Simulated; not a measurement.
Cd2TeSe (P-4m2) from a database structure, relaxed with r2SCAN, was run in a PAW code under altered settings. All numbers are computed, without spin polarisation but where a row says otherwise.

```xyz
4
Lattice="4.4956 0.0000 0.0000 0.0000 4.4956 0.0000 0.0000 0.0000 6.3241" Properties=species:S:1:pos:R:3 pbc="T T T"
Cd    2.2478    0.0000    4.8558
Cd    0.0000    2.2478    1.4683
Te    0.0000    0.0000    3.1621
Se    2.2478    2.2478    0.0000
```

The base run's other keys:
```yaml
kpoints:
  mp_grid: { grid: [4, 4, 2] }
hamiltonian:
  xc: hse06
scf:
  occupations: { method: fixed }
  n_extra_bands: 5
```

It takes 18 iterations with 2477 plane waves at 420 eV and 12 k points, and leaves a mean stress of +0.21 GPa. The gap over this mesh is 1.319 eV. It ran on 4 threads of Arm Neoverse N1, on a shared host.

Outcomes, with energy and stress as changes against the base:
```tsv
setting	outcome	ΔF (meV/atom)	Δ mean stress (GPa)	gap on the mesh (eV)	iterations	wall time
PBE hybrid, exx coeff 0.1, omega 0.3 1/Å	converged	–	+0.7	0.722	17	46 s
PBE hybrid, exx coeff 0.1, omega 0.1 1/Å	converged	–	+0.6	0.889	15	44 s
PBE hybrid, exx coeff 1.0, omega 0.1 1/Å	converged	–	-2.3	5.721	24	70 s
PBE hybrid, exx coeff -0.2, omega 0.2078 1/Å	refused	–	–	–	–	0.04 s
scf.occupations: cold 0.5 (narrowed to 0.18 eV by the program)	converged	0.0	0.0	1.319	30	60 s
```
A dash marks a value that wasn't obtained or can't be compared. Stress is positive in compression. The base took 55 s. The base's mesh is coarse for a hybrid, so its own values aren't converged.

- PBE hybrid, exx coeff 0.1, omega 0.3 1/Å. That is 10 % exact exchange, screened with ω = 0.3 1/Å, against HSE06's 25 % screened at 0.208 1/Å. The mean stress moves by +0.7 GPa and the gap on the mesh by -0.598 eV (to 0.722). Totals of different functionals aren't comparable.
- PBE hybrid, exx coeff 0.1, omega 0.1 1/Å. That is 10 % exact exchange, screened with ω = 0.1 1/Å, against HSE06's 25 % screened at 0.208 1/Å. The mean stress moves by +0.6 GPa and the gap on the mesh by -0.430 eV (to 0.889). Totals of different functionals aren't comparable. The program warns that on this mesh the truncation of the exchange isn't bounded, so part of the change can be an error of the mesh.
- PBE hybrid, exx coeff 1.0, omega 0.1 1/Å. That is 100 % exact exchange, screened with ω = 0.1 1/Å, against HSE06's 25 % screened at 0.208 1/Å. The mean stress moves by -2.3 GPa and the gap on the mesh by +4.402 eV (to 5.721). Totals of different functionals aren't comparable. The program warns that on this mesh the truncation of the exchange isn't bounded, so part of the change can be an error of the mesh.
- PBE hybrid, exx coeff -0.2, omega 0.2078 1/Å. It is rejected at once. Error: invalid value for `hamiltonian.xc.exx.coeff`: must be finite and in (0, 1]; got -0.2

Within 1 meV an atom, 0.1 GPa and 0.005 eV of the base stay: scf.occupations: cold 0.5.

No spin-orbit coupling is included; it can move band edges with weight on the heavy atoms by tenths of an eV.

The stress of a hybrid is loosely converged in these runs.

The meshes of the hybrids are coarse, so their gaps aren't converged to the digits shown.
